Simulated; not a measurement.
NaLaS2 (R-3m) from a database structure, relaxed with r2SCAN in a plane-wave code. The symmetry is R-3m (No. 166, trigonal); a = 4.225 Å, c = 19.847 Å in the conventional setting, 25.56 Å³ an atom. Na has 6 S at 3.00 Å; La has 6 S at 2.90 Å; S has 3 La at 2.90 Å and 3 Na at 3.00 Å.

The axes x, y and z are those of this cell:
```
CELL_PARAMETERS angstrom
2.11237 1.21958 6.61561
-2.11237 1.21958 6.61561
0.00000 -2.43915 6.61561
ATOMIC_POSITIONS crystal
Na 0.50000 0.50000 0.50000
La 0.00000 0.00000 0.00000
S 0.74557 0.74557 0.74557
S 0.25443 0.25443 0.25443
```

Unstrained: With PBE the valence top lies at Γ–S₀ (0.24 of the way from Γ) and the conduction bottom at F, 2.562 eV higher; the smallest vertical gap, at F, is 2.964 eV. With r2SCAN the valence top lies at Γ–S₀ (0.24 of the way from Γ) and the conduction bottom at F, 2.922 eV higher; the smallest vertical gap, at F, is 3.336 eV. The HSE06 gap is indirect, 3.383 eV (Γ–S₀ (0.24 of the way from Γ) to F), below the direct gap of 3.853 eV at F. Meshes: PBE 8×8×8, r2SCAN 8×8×8, HSE06 6×6×6. Strains are changes of length per length, and xy shears are angles. After each strain the atoms were relaxed again with r2SCAN in this cell and within any symmetry left, so distortions that break it or need a larger cell weren't tested; points keep the names that they have in the unstrained zone. Calculated for a static, non-magnetic cell.

(1) Estimate what uniaxial +5.6 % along z, other directions held does to the gap.

(2) Apply epitaxial +3.45 % in the xy plane, free normal strain -3.08 %. How far does the gap move, against the unstrained cell?

(3) Estimate what xy shear, engineering strain (angle) +2.16 % does to the gap.

(4) Apply uniaxial -4.06 % along y, other directions held. How far does the gap move, against the unstrained cell?

(5) Order the strained cells by their HSE06 gap, smallest first.
A. xy shear, engineering strain (angle) +2.16 %
B. uniaxial +5.6 % along z, other directions held
C. epitaxial +3.45 % in the xy plane
D. uniaxial -4.06 % along y, other directions held

Results:

(1) PBE: the gap goes from 2.562 to 2.652 eV (+0.090 eV); the edges go from Γ–S₀ (0.24) → F to Γ → F. r2SCAN: the gap goes from 2.922 to 3.012 eV (+0.090 eV); the edges go from Γ–S₀ (0.24) → F to Γ → F. HSE06: the gap goes from 3.383 to 3.480 eV (+0.098 eV); the edges go from Γ–S₀ (0.24) → F to Γ → F. The r2SCAN energy rises by 12.3 meV an atom.

(2) PBE: the gap goes from 2.562 to 2.619 eV (+0.057 eV). r2SCAN: the gap goes from 2.922 to 2.972 eV (+0.049 eV). HSE06: the gap goes from 3.383 to 3.427 eV (+0.045 eV). The r2SCAN energy rises by 18.8 meV an atom.

(3) PBE: the gap goes from 2.562 to 2.535 eV (-0.027 eV); the F points, equivalent before, split by 43 meV, and the conduction bottom lies at those like (0, 1/2, 1/2); the edges go from Γ–S₀ (0.24) → F to (0.083, -0.057, 0.104) → F. r2SCAN: the gap goes from 2.922 to 2.895 eV (-0.028 eV); the F points, equivalent before, split by 43 meV, and the conduction bottom lies at those like (0, 1/2, 1/2); the edges go from Γ–S₀ (0.24) → F to (0.083, -0.057, 0.104) → F. HSE06: the gap goes from 3.383 to 3.356 eV (-0.027 eV); the F points, equivalent before, split by 45 meV, and the conduction bottom lies at those like (0, 1/2, 1/2); the edges go from Γ–S₀ (0.24) → F to (0.083, -0.057, 0.104) → F. The r2SCAN energy rises by 1.2 meV an atom.

(4) PBE: the gap goes from 2.562 to 2.399 eV (-0.163 eV); the edges go from Γ–S₀ (0.24) → F to Γ → F. r2SCAN: the gap goes from 2.922 to 2.754 eV (-0.168 eV); the edges go from Γ–S₀ (0.24) → F to Γ → F. HSE06: the gap goes from 3.383 to 3.208 eV (-0.175 eV); the edges go from Γ–S₀ (0.24) → F to Γ → F. The r2SCAN energy rises by 13.1 meV an atom.

(5) D (3.21 eV), A (3.36 eV), C (3.43 eV), B (3.48 eV).

The runs are scalar-relativistic, without spin-orbit coupling.

Where an edge lies off the special points, it is a point of the mesh or the k point where a search put PBE's edge or least direct gap, reused for the other functionals, whose own edges may lie a little apart.

Coordinates of k points refer to the reciprocal vectors of the primitive cell of the runs.

Wall-clock times with 4 atoms in the input: PBE single point (5 runs), 2.3 to 9.2 s each; r2SCAN single point (5 runs), 5.8 to 20 s each; HSE06 single point (5 runs), 3.1 to 6.3 min each. They ran on 4 threads of Arm Neoverse V2. Launch command: `dft run input.yaml --threads 4 --pin off --max-ram 4608MiB --backend cpu --events-out ev --progress --plain --runs-dir out`. The times give a sense of scale, and aren't a controlled comparison. The hosts were shared, so the times are rough. The program was a development build.
